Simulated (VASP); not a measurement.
The system is KFeF3.

```xyz
5
Lattice="4.1198 0.0000 0.0000 0.0000 4.1198 0.0000 0.0000 0.0000 4.1198" Properties=species:S:1:pos:R:3 pbc="T T T"
Fe    0.0000    0.0000    0.0000
K     2.0599    2.0599    2.0599
F     0.0000    0.0000    2.0599
F     0.0000    2.0599    0.0000
F     2.0599    0.0000    0.0000
```

```yaml
Program: VASP 6.6.1
Task: relaxation of cell and atoms
Functional: RPBE
Potentials_or_basis: VASP PAW PBE potentials, release 64 (Fe, K_sv, F)
Cutoff: 600 eV
k_mesh: 5 × 5 × 5
Occupations: fermi-dirac, width 0.05 eV
Spin: collinear spin, ferromagnetic start
Starting_moments: "[3.0, 0.0, 0.0, 0.0, 0.0] μB"
```

At the start: pressure 6.1 GPa; volume 13.98 Å³/atom.

Q: Where does the relaxation end?

A: Over 3 steps the energy falls by 22.4 meV/atom and the volume is 15.27 Å³/atom (+9.2 %); space group Pm-3m (No. 221, to 0.05 Å); moment 4.00 μB per cell.

The path:
```csv
step,energy change (eV),largest force (eV/Å),pressure (GPa),volume (Å³)
1,0.0000,0.0000,6.12,69.92
2,-0.1104,0.0000,0.63,75.47
3,-0.1119,0.0000,-0.04,76.33
```

Final structure:
```cif
data_structure
_symmetry_space_group_name_H-M 'P 1'
_symmetry_Int_Tables_number 1
_cell_length_a 4.2420
_cell_length_b 4.2420
_cell_length_c 4.2420
_cell_angle_alpha 90.000
_cell_angle_beta 90.000
_cell_angle_gamma 90.000
_cell_volume 76.33
loop_
_atom_site_label
_atom_site_type_symbol
_atom_site_fract_x
_atom_site_fract_y
_atom_site_fract_z
_atom_site_occupancy
Fe1 Fe 0.00000 0.00000 0.00000 1
K1 K 0.50000 0.50000 0.50000 1
F1 F 0.00000 0.00000 0.50000 1
F2 F 0.00000 0.50000 0.00000 1
F3 F 0.50000 0.00000 0.00000 1
```

Caveat: the PAW data sets were made with another functional, which shifts forces and pressure a little; a cell with one magnetic atom can't hold antiferromagnetic order, which such compounds often take.

The RPBE cell relaxation behind this (5 atoms in its input) needed 92 s of wall time on one MPI rank of Intel Xeon 6975P-C (Granite Rapids). Command: `mpirun -np 1 vasp_std > vasp.out`. The host was shared with other jobs, which can slow a run.
